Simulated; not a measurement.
Runs of the program on HfPd. It takes space group Pm-3m (No. 221, cubic). The conventional cell has a = 3.306 Å, b = 3.306 Å, c = 3.306 Å, α = 90.00°, β = 90.00°, γ = 90.00°. Hf (site symmetry m-3m) is surrounded by 8 Pd at 2.86 Å. Pd (site symmetry m-3m) is surrounded by 8 Hf at 2.86 Å. The cell comes from a database or a generator and needn't be the stable form of this composition.

```tsv
task	level	spin	cell	k mesh	cutoff (eV)	points for each segment of the path	gap on the mesh (eV)	pressure (GPa)	relaxed volume (Å³/atom)
relaxation of cell and atoms	RPBE+D4	off	relaxed	8 × 8 × 8	420	-	none	0.0	(a)
relaxation of cell and atoms	RPBE+D3(BJ)	off	relaxed	8 × 8 × 8	420	-	-	0.0	15.43
band structure	r2SCAN	SOC, no magnetisation	as given	6 × 6 × 6	500	14	none	0.5	-
relaxation of cell and atoms	PBEsol+D4	off	relaxed	8 × 8 × 8	420	-	-	0.0	(b)
relaxation of cell and atoms	PBEsol+D3(BJ)	off	relaxed	8 × 8 × 8	420	-	-	0.0	17.21
```

Alike in all rows: potentials or basis built-in PAW; smearing fermi-dirac 0.05 eV.

Q: Fill in the values left out.

A: (a) 18.33; (b) 17.59.

Caveats: the PAW data sets come from PBE, with cores solved anew for the run's functional, which leaves a small shift of forces and pressure; the plane-wave basis is chosen anew once the cell has moved, so the energies of steps on either side of that aren't comparable (some runs); pairwise dispersion overbinds metals, which lowers pressure and volume (some runs).

A k mesh can miss the band edges, and rows without SOC leave out spin-orbit coupling on Hf, Pd.

A gap of «none» marks a metal or a gap under the smearing width.

Runs at the PBE level aren't shown here.

Wall times with 2 atoms in the input: RPBE+D3(BJ) cell relaxation, 5.3 s; PBEsol+D4 cell relaxation, 6.2 s; PBEsol+D3(BJ) cell relaxation, 6.6 s; RPBE+D4 cell relaxation, 6.7 s; r2SCAN band structure with spin-orbit coupling, 46 s. They ran on 2 threads of Arm Neoverse V1. Launch command: `dft run input.yaml --threads 2 --pin off --max-ram 5632MiB --backend cpu --events-out ev --progress --plain --runs-dir out`. Each time covers all that its run computed. The hosts were shared with other jobs. The program was a development build.
